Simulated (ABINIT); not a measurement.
Mg2Ge in ABINIT: the effect of functional

The system is Mg2Ge.

```
Ge Mg
1.0
     0.00000    3.18900    3.18900
     3.18900    0.00000    3.18900
     3.18900    3.18900    0.00000
Ge Mg
1 2
Direct
  0.00000 0.00000 0.00000
  0.75000 0.75000 0.75000
  0.25000 0.25000 0.25000
```

Alike in all runs:

```yaml
Program: ABINIT 10.8.3 (patched build)
Task: equation of state
Potentials_or_basis: JTH PAW PBE v2.0
Cutoff: 707 eV
k_mesh: 7 × 7 × 7
Occupations: fermi-dirac, width 0.05 eV
Spin: no spin polarisation
```

| functional | V0 of scaled cells (Å³/atom) | B0 (GPa) |
| --- | --- | --- |
| revPBE | 22.56 | 47 |
| PW91 | 22.01 | 50 |
| WC | ? | ? |

Question: What does the run with functional WC give?

Answer: V0 of scaled cells 21.52 Å³/atom; B0 53 GPa.

Caveats: pressures at fixed basis lie under the slope of the energies; the PAW data sets were made with another functional, which shifts forces and pressure a little.

Wall times with 3 atoms in the input: WC equation of state, 4.8 min; revPBE equation of state, 4.8 min; PW91 equation of state, 5.5 min. They ran on one thread of Arm Neoverse V1. The times give a sense of scale, and aren't a controlled comparison. The hosts were shared, so the times are rough.
